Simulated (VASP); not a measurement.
Runs of VASP 6.6.1 on Cs2SnF6. The structure is trigonal, space group P-3m1 (No. 164). The conventional cell has a = 6.304 Å, b = 6.304 Å, c = 5.004 Å, α = 90.00°, β = 90.00°, γ = 120.00°. Cs (site symmetry 3m) has 12 F at 3.11 to 3.28 Å as nearest neighbours. Sn (site symmetry -3m) has 6 F at 1.99 Å as nearest neighbours. Around F (site symmetry m) lie 1 Sn at 1.99 Å. The cell comes from a database or a generator and needn't be the stable form of this composition.

| task | level | potentials or basis | cell | smearing | further INCAR settings | gap on the mesh (eV) | pressure (GPa) | largest force (eV/Å) |
| --- | --- | --- | --- | --- | --- | --- | --- | --- |
| electron localisation function | optPBE-vdW | VASP PAW PBE potentials, release 64 (Cs_sv, Sn_d, F) | as given | fermi-dirac 0.02 eV | ALGO = Normal; EDIFF = 1e-07 | (a) | 2.8 | 0.55 |
| single point | LDA | VASP PAW LDA potentials, release 64 (Cs_sv, Sn_d, F) | as given | gaussian 0.05 eV | ALGO = Normal; EDIFF = 1.00e-06 | 5.45 | -2.7 | 0.06 |
| atomic charges | vdW-DF2 | VASP PAW PBE potentials, release 64 (Cs_sv, Sn_d, F) | atoms moved at random, drawn with an rms of 0.05 Å | fermi-dirac 0.05 eV | ALGO = Normal; EDIFF = 1e-06 | 5.60 | 6.0 | 3.19 |
| single point | LDA | VASP PAW LDA potentials, release 64 (Cs_sv, Sn_d, F) | as given | gaussian 0.05 eV | ALGO = Fast; EDIFF = 1e-06; NBANDS = 47 | 5.45 | -2.7 | 0.06 |

Alike in all rows: no spin polarisation; k mesh 5 × 5 × 6; cutoff (eV) 520.

Q: Estimate the missing entries.

A: (a) 5.75.

Caveats: spin-orbit coupling is left out, which moves the levels of the heavy elements; an odd mesh through Γ misses points on the zone boundary, where band edges often lie; the PAW data sets were made with another functional, which shifts forces and pressure a little (some runs).

A k mesh can miss the band edges, and the runs leave out spin-orbit coupling on Cs, Sn.

Time and hardware: 4 timed runs behind this (inputs of 9 atoms) took 1.8 to 5.4 min of wall time each, on one MPI rank of AMD EPYC 9R45 (Zen 5). Launch command of the longest: `mpirun -np 1 vasp_std > vasp.out`. The hosts were shared with other jobs, which can slow a run.
